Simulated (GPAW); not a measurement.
Ge:

```
CELL_PARAMETERS angstrom
0.00000 2.82891 2.82891
2.82891 0.00000 2.82891
2.82891 2.82891 0.00000
ATOMIC_POSITIONS crystal
Ge 0.75000 0.75000 0.75000
Ge 0.50000 0.50000 0.50000
```

| Item | Value |
| --- | --- |
| Program | GPAW 26.7.0 |
| Task | relaxation of cell and atoms |
| Functional | RPBE |
| Potentials or basis | the program's PAW data sets (release 1.2.1) made for this functional |
| Cutoff | 600 eV |
| Basis | pw |
| k mesh | 8 × 8 × 8 |
| Occupations | fermi-dirac, width 0.05 eV |
| Spin | no spin polarisation |

At the start: pressure 5.7 GPa; volume 22.64 Å³/atom.

Task: Where does the relaxation end?

Result: Over 13 steps the energy falls by 33.4 meV/atom and the volume is 24.66 Å³/atom (+8.9 %); space group Fd-3m (No. 227, to 0.05 Å).

Step by step:
```csv
step,energy change (eV),largest force (eV/Å),pressure (GPa),volume (Å³)
1,0.0000,0.0000,5.70,45.28
2,-0.0180,0.0000,4.77,45.83
3,-0.0437,0.0000,3.17,46.86
4,-0.0628,0.0000,1.25,48.25
5,-0.0660,0.0000,-0.57,49.83
6,-0.0660,0.0000,-0.55,49.81
7,-0.0661,0.0000,-0.52,49.78
8,-0.0663,0.0000,-0.47,49.73
9,-0.0664,0.0000,-0.40,49.67
10,-0.0666,0.0000,-0.33,49.60
11,-0.0667,0.0000,-0.24,49.51
12,-0.0668,0.0000,-0.14,49.43
13,-0.0669,0.0000,-0.03,49.32
```

Final structure:
```
Ge
1.0
     0.00000    2.91078    2.91078
     2.91078    0.00000    2.91078
     2.91078    2.91078    0.00000
Ge
2
Direct
  0.75000 0.75000 0.75000
  0.50000 0.50000 0.50000
```

The cell as given is a measured one (22.64 Å³/atom); RPBE puts the equilibrium volume +8.9 % from it, thermal expansion not counted.

Caveat: the real-space grid changes only in steps as the cell moves.

The RPBE cell relaxation behind this (2 atoms in its input) took 1.8 min (wall time) on one thread of Arm Neoverse V1. The host was shared, so the time is rough.
